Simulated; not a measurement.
A 4-atom cell of AlGaN2 (P-4m2) from a materials database at its r2SCAN geometry, in a plane-wave code. One PBE run serves as the base. The settings are then varied one at a time, some on purpose to values that make no sense. Doubtful ones may also carry a cap on iterations. All numbers are computed, and spin polarisation is off unless an edit sets a moment.

Base input:
```yaml
crystal:
  lattice:
    - [3.1384692804, 0.0, 0.0]
    - [0.0, 3.1384692804, 0.0]
    - [0.0, 0.0, 4.4227211978]
  atoms:
    - { symbol: Al, position: [0.5, 0.5, 0.5] }
    - { symbol: Ga, position: [0.0, 0.0, 0.0] }
    - { symbol: "N", position: [0.5, 0.0, 0.7390927666] }
    - { symbol: "N", position: [0.0, 0.5, 0.2609072334] }
kpoints:
  mp_grid: { grid: [6, 6, 4] }
hamiltonian:
  xc: pbe
scf:
  occupations: { method: fixed }
  n_extra_bands: 5
output:
  forces: true
  stress: true
  eigenvalues: true
```

Base results:
```
Basis set: ecut = 420 eV, 855 PW (Γ)
Symmetry: 8 space group operations
Space group: P-4m2 (ITA 115)
k-points: 30 of 144 (time reversal used)
SCF converged after 6 iterations
Free energy (F): -5092.087711 eV
Fermi energy:    8.442450 eV
--- Forces (eV/Å), atoms counted from 1 ---
  atom   1  Al      0.00000      0.00000      0.00000
  atom   2  Ga      0.00000      0.00000      0.00000
  atom   3  N       0.00000      0.00000    -0.09012
  atom   4  N       0.00000      0.00000      0.09012
--- Stress (GPa, compression-positive) ---
        5.453091       0.000000       0.000000
        0.000000       5.453091       0.000000
        0.000000       0.000000       5.365448
  P = ⅓ Tr σ = 5.4239 GPa (54.239 kbar)
--- Band table (eV; the first three rows and the last of 30) ---
  k-point 0: bands = […, 2.9102, 6.1201, 6.1201, 8.2171, 8.4424, 8.4424, 11.2935, 12.0272, 16.0997, 19.7463, …]
  k-point 1: bands = […, 3.5920, 6.3862, 6.3862, 7.1195, 8.0632, 8.0632, 12.3689, 12.8965, 16.3987, 18.6859, …]
  k-point 2: bands = […, 4.5988, 5.8980, 6.8826, 6.8826, 7.4577, 7.4577, 13.6983, 13.8354, 16.4428, 17.7273, …]
  k-point 29: bands = […, 3.2601, 4.0788, 4.4971, 5.1937, 5.2308, 5.2308, 14.6377, 14.6377, 17.3206, 19.3603, …]
```
The gap over this mesh is 2.851 eV.

Command: `dft run input.yaml --threads 4 --pin off --max-ram 4608MiB --backend cpu --events-out ev --progress --plain --runs-dir out`. It took 1.2 s on 4 threads of Arm Neoverse N1, with other jobs on the host; peak host memory 0.32 GiB.

Task: Predict the outcome of this edit.
```yaml
scf:
  eigensolver: { kind: dense }
```

Result: It converges in 6 iterations, as the base does. This key steers the way to the solution, not the solution: the results stay as they were.

Task: These lines are set or replaced. What follows?
```yaml
scf:
  max_iter: 69
basis:
  ecutrho_ratio: 2
```

Result: The free energy moves by -4.5 meV an atom, the mean stress by +0.48 GPa and the gap on the mesh by +0.001 eV (to 2.852). A density grid this coarse aliases the density, so the change is an error.
```
Warning: basis.ecutrho_ratio = 2 (ecutrho = 840 eV) is below the records' recommended 1680 eV
SCF converged after 6 iterations
Free energy (F): -5092.105684 eV
Fermi energy:    8.442512 eV
--- Forces (eV/Å), atoms counted from 1 ---
  atom   1  Al      0.00000      0.00000      0.00000
  atom   2  Ga      0.00000      0.00000      0.00000
  atom   3  N       0.00000      0.00000    -0.09422
  atom   4  N       0.00000      0.00000      0.09422
--- Stress (GPa, compression-positive) ---
        5.916340       0.000000       0.000000
        0.000000       5.916340       0.000000
        0.000000       0.000000       5.875319
  P = ⅓ Tr σ = 5.9027 GPa (59.027 kbar)
--- Band table (eV; the first three rows and the last of 30) ---
  k-point 0: bands = […, 2.9105, 6.1203, 6.1203, 8.2171, 8.4425, 8.4425, 11.2944, 12.0276, 16.1003, 19.7466, …]
  k-point 1: bands = […, 3.5923, 6.3863, 6.3863, 7.1196, 8.0633, 8.0633, 12.3695, 12.8970, 16.3993, 18.6863, …]
  k-point 2: bands = […, 4.5992, 5.8980, 6.8828, 6.8828, 7.4577, 7.4577, 13.6988, 13.8359, 16.4435, 17.7278, …]
  k-point 29: bands = […, 3.2609, 4.0790, 4.4973, 5.1938, 5.2309, 5.2309, 14.6380, 14.6380, 17.3213, 19.3607, …]
```

One of the further runs printed
```
SCF converged after 7 iterations
Free energy (F): -5091.055663 eV
Fermi energy:    8.651815 eV
--- Forces (eV/Å), atoms counted from 1 ---
  atom   1  Al      0.00000      0.00000      0.00000
  atom   2  Ga      0.00000      0.00000      0.00000
  atom   3  N       0.00000      0.00000    -0.53168
  atom   4  N       0.00000      0.00000      0.53168
--- Stress (GPa, compression-positive) ---
        9.902002       0.000000       0.000000
        0.000000       9.902002       0.000000
        0.000000       0.000000      -0.629342
  P = ⅓ Tr σ = 6.3916 GPa (63.916 kbar)
--- Band table (eV; the first three rows and the last of 6) ---
  k-point 0: bands = […, 2.9998, 6.2842, 6.2842, 8.3940, 8.6518, 8.6518, 11.4022, 12.0623, 16.1618, 19.7491, …]
  k-point 1: bands = […, 4.7447, 6.0139, 7.0608, 7.0608, 7.6389, 7.6389, 13.8052, 13.9386, 16.4845, 17.8067, …]
  k-point 2: bands = […, 3.2773, 4.1305, 5.6251, 5.7005, 7.6488, 7.9558, 15.6963, 15.7197, 16.5695, 16.9430, …]
  k-point 5: bands = […, 3.3459, 4.2276, 4.6479, 5.3343, 5.3343, 5.3373, 14.7288, 14.7288, 17.4542, 19.4619, …]
```

Task: Which setting had been changed?
A. kpoints.mp_grid.grid: [2, 2, 2]
B. hamiltonian.xc: pbesol
C. hamiltonian.dispersion: d4
D. scf.occupations: cold 0.5

Result: A. The free energy moves by +258 meV an atom, the mean stress by +0.97 GPa (single components by up to 6.0) and the gap on the mesh by -0.101 eV (to 2.750). The mesh is too coarse.

Task: These lines are set or replaced. What follows?
```yaml
hamiltonian:
  dispersion: d3bj
```

Result: The free energy moves by -262 meV an atom, the mean stress by -3.98 GPa and the gap on the mesh by 0.000 eV (to 2.851). A pairwise correction adds to energy, forces and stress and leaves the bands alone.
Lines that differ from the base's log, and the results:
```
SCF converged after 6 iterations
Free energy (F): -5093.137684 eV
Fermi energy:    8.442450 eV
--- Forces (eV/Å), atoms counted from 1 ---
  atom   1  Al      0.00000      0.00000      0.00000
  atom   2  Ga      0.00000      0.00000      0.00000
  atom   3  N       0.00000      0.00000    -0.08942
  atom   4  N       0.00000      0.00000      0.08942
--- Stress (GPa, compression-positive) ---
        1.467825       0.000000       0.000000
        0.000000       1.467825       0.000000
        0.000000       0.000000       1.386138
  P = ⅓ Tr σ = 1.4406 GPa (14.406 kbar)
--- Band table (eV; the first three rows and the last of 30) ---
  k-point 0: bands = […, 2.9102, 6.1201, 6.1201, 8.2171, 8.4424, 8.4424, 11.2935, 12.0272, 16.0997, 19.7463, …]
  k-point 1: bands = […, 3.5920, 6.3862, 6.3862, 7.1195, 8.0632, 8.0632, 12.3689, 12.8965, 16.3987, 18.6859, …]
  k-point 2: bands = […, 4.5988, 5.8980, 6.8826, 6.8826, 7.4577, 7.4577, 13.6983, 13.8354, 16.4428, 17.7273, …]
  k-point 29: bands = […, 3.2601, 4.0788, 4.4971, 5.1937, 5.2308, 5.2308, 14.6377, 14.6377, 17.3206, 19.3603, …]
```

Task: The input is altered as follows. How does the run end?
```yaml
accuracy: high
```

Result: Energy, stress and gap stay within 1 meV an atom, 0.1 GPa and 0.005 eV of the base. The result hardly depends on this setting here.

Task: Predict the outcome of this edit.
```yaml
scf:
  convergence: { dr2_threshold: 1.0e-12 }
  max_iter: 92
```

Result: It converges in 9 iterations against the base's 6. The tighter threshold changes nothing that matters: the base was converged.
